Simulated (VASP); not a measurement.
## SiTe2 under changes of volume

One of the cells (30.107 Å³/atom); the others are scaled copies at fixed shape and fractional positions:

```
Te Si
1.0
     3.82564    0.00000    0.00000
    -1.91282    3.31310    0.00000
     0.00000    0.00000    7.12597
Te Si
2 1
Direct
  0.66667 0.33333 0.22659
  0.33333 0.66667 0.77341
  0.00000 0.00000 0.00000
```

The cell comes from a database or a generator and needn't be the stable form of this composition.

```yaml
Program: VASP 6.6.1
Functional: PBE
Potentials_or_basis: VASP PAW PBE potentials, release 64 (Te, Si)
Cutoff: 520 eV
k_mesh: 8 × 8 × 4
Occupations: fermi-dirac, width 0.05 eV
Spin: no spin polarisation
```

| volume (Å³/atom) | energy over the lowest point (meV/atom) | pressure (GPa) | largest force (eV/Å) |
| --- | --- | --- | --- |
| 27.745 | 28.09 | 4.6 | 0.799 |
| 28.336 | 14.01 | 3.1 | 0.600 |
| 28.926 | ? | ? | ? |
| 30.107 | 0.00 | -0.4 | 0.090 |
| 30.697 | 3.14 | -1.3 | 0.054 |
| 31.287 | 9.51 | -2.1 | 0.187 |

Problem. What does the run at 28.926 Å³/atom give?

Solution. Energy over the lowest point 4.99 meV/atom; pressure 1.8 GPa; largest force 0.416 eV/Å.

Worked out: A Birch-Murnaghan fit of order 3 (a polynomial in V^(-2/3)) to the other rows has its minimum at 29.88 Å³/atom with B0 = V·E''(V) = 52 GPa and B' = 4.6 at fixed shape and positions, which overstates the stiffness. It gives 4.99 meV/atom at 28.926 Å³/atom, against the run's 4.99, and -dE/dV = 1.8 GPa, against 1.8.

Energies are extrapolated to zero smearing.

Caveats: this functional lacks dispersion, which binds the layers, so the pressure and a relaxed spacing across them are unreliable.

Time and hardware: 6 timed runs behind this (PBE equation of state; inputs of 3 atoms) took 59 to 92 s of wall time each (median 79 s), on one MPI rank of AMD EPYC 7R43 (Zen 3). Launch command: `mpirun -np 1 vasp_std > vasp.out`. The hosts were shared with other jobs.
